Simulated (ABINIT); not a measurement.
Set up this calculation in ABINIT 10.8.3 (patched build), as the native input.

| Property | Result |
| --- | --- |
| Task | band structure |
| Functional | LDA |
| Potentials or basis | JTH PAW LDA v2.0 |
| Cutoff | 544 eV |
| k mesh | 10 × 10 × 10 |
| Occupations | fermi-dirac, width 0.05 eV |
| Spin | spin-orbit coupling, no magnetisation |
| Fine-grid cutoff | 1088.46 eV |

The system is TaC.

```
CELL_PARAMETERS angstrom
0.00000 2.22300 2.22300
2.22300 0.00000 2.22300
2.22300 2.22300 0.00000
ATOMIC_POSITIONS crystal
Ta 0.00000 0.00000 0.00000
C 0.50000 0.50000 0.50000
```

The input as run:

run.abi

```
# Datasets: ground state, then fixed potential
ndtset 2

# Pseudopotentials
pp_dirpath "./"
pseudos "Ta.LDA_PW-JTH.xml, C.LDA_PW-JTH.xml"

# Structure
acell 3*1.0 Angstrom
rprim
     0.0000000000     2.2230000000     2.2230000000
     2.2230000000     0.0000000000     2.2230000000
     2.2230000000     2.2230000000     0.0000000000
ntypat 2
znucl 73 6
natom 2
typat 1 2
xred
     0.0000000000     0.0000000000     0.0000000000
     0.5000000000     0.5000000000     0.5000000000

# Plane-wave basis
ecut 544.227725 eV
pawecutdg 40.0

# Exchange and correlation
ixc 7

# Bands and occupations
occopt 3
tsmear 0.05 eV

# Spin
nspinor 2
nspden 1
pawspnorb 1

# SCF cycle
nstep 100

# Output
iomode 3
prtwf 0
prteig 0
prtebands 0
enunit 1
prtden1 1
prtvha1 1
prtvclmb1 1
prtpot1 1

# Dataset 1
kptopt1 4
ngkpt1 10 10 10
nshiftk1 1
shiftk1 0.0 0.0 0.0
nband1 26
tolvrs1 1.0e-9

# Dataset 2: bands along G-X-W-K-G-L-U-W-L-K
iscf2 -2
getden2 1
nband2 34
nbdbuf2 2
tolwfr2 1.0e-12
kptopt2 -9
ndivsm2 5
prteig2 1
kptbounds2
     0.0000000000     0.0000000000     0.0000000000
     0.5000000000     0.0000000000     0.5000000000
     0.5000000000     0.2500000000     0.7500000000
     0.3750000000     0.3750000000     0.7500000000
     0.0000000000     0.0000000000     0.0000000000
     0.5000000000     0.5000000000     0.5000000000
     0.6250000000     0.2500000000     0.6250000000
     0.5000000000     0.2500000000     0.7500000000
     0.5000000000     0.5000000000     0.5000000000
     0.3750000000     0.3750000000     0.7500000000
```

Potentials or basis: JTH PAW LDA v2.0.

The run is started by

```bash
$ abinit run.abi > log 2>&1
```

It gave:

| Property | Result |
| --- | --- |
| Pressure | -8.0 GPa |
| Band gap on the k mesh | none (metal or under the smearing width) |
| Valence electrons inside the program's atomic spheres | Ta 10.75; C 2.49 |

Wall time 2.5 min on 1 thread of Arm Neoverse V1 (shared host), peak memory 0.13 GiB.
